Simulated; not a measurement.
# BeSe under changes of volume

One of the cells (16.290 Å³/atom); the others are scaled copies at fixed shape and fractional positions:

```
Se Be
1.0
     0.00000    2.53500    2.53500
     2.53500    0.00000    2.53500
     2.53500    2.53500    0.00000
Se Be
1 1
Direct
  0.75000 0.75000 0.75000
  0.00000 0.00000 0.00000
```

| Quantity | Value |
| --- | --- |
| Program | unnamed code |
| Functional | LDA |
| Potentials or basis | all-electron LAPW, scalar-relativistic |
| Cutoff | 259 eV (chosen from the basis error) |
| Basis error allowed | 0.001 eV/atom |
| k mesh | 9 × 9 × 9 |
| Occupations | fermi-dirac, width 0.05 eV |
| Spin | no spin polarisation |

| volume (Å³/atom) | energy over the lowest point (meV/atom) | pressure (GPa) | gap on the mesh (eV) |
| --- | --- | --- | --- |
| 15.313 | 20.89 | 6.6 | 2.33 |
| 15.639 | 9.79 | 4.4 | 2.38 |
| 15.965 | 2.96 | 2.4 | 2.43 |
| 16.290 | 0.00 | 0.6 | 2.47 |
| 16.616 | 0.54 | -1.1 | 2.51 |
| 16.942 | 4.26 | -2.6 | 2.55 |
| 17.268 | ? | ? | ? |

What does the run at 17.268 Å³/atom give?

Energy over the lowest point 10.87 meV/atom; pressure -3.9 GPa; gap on the mesh 2.59 eV.

Worked out: A Birch-Murnaghan fit of order 3 (a polynomial in V^(-2/3)) to the other rows has its minimum at 16.40 Å³/atom with B0 = V·E''(V) = 84 GPa and B' = 3.9. It gives 10.87 meV/atom at 17.268 Å³/atom, against the run's 10.87, and -dE/dV = -3.9 GPa, against -3.9. A straight line through the other rows of the gap, of slope 2.16 eV per unit of ln V, extrapolates to 2.59 eV, against the run's 2.59.

Energies are extrapolated to zero smearing.

Caveats: an odd mesh through Γ misses points on the zone boundary, where band edges often lie. Spin-orbit coupling on Se is left out.

Timing: 7 timed runs behind this (LDA single point; inputs of 2 atoms) needed 6.4 to 7.2 s of wall time each (median 6.9 s), on one thread of Arm Neoverse V1. Launch command: `dft run input.yaml --threads 1 --pin off --max-ram 3072MiB --backend cpu --events-out ev --progress --plain --runs-dir out`. The hosts were shared, and the program was a development build.
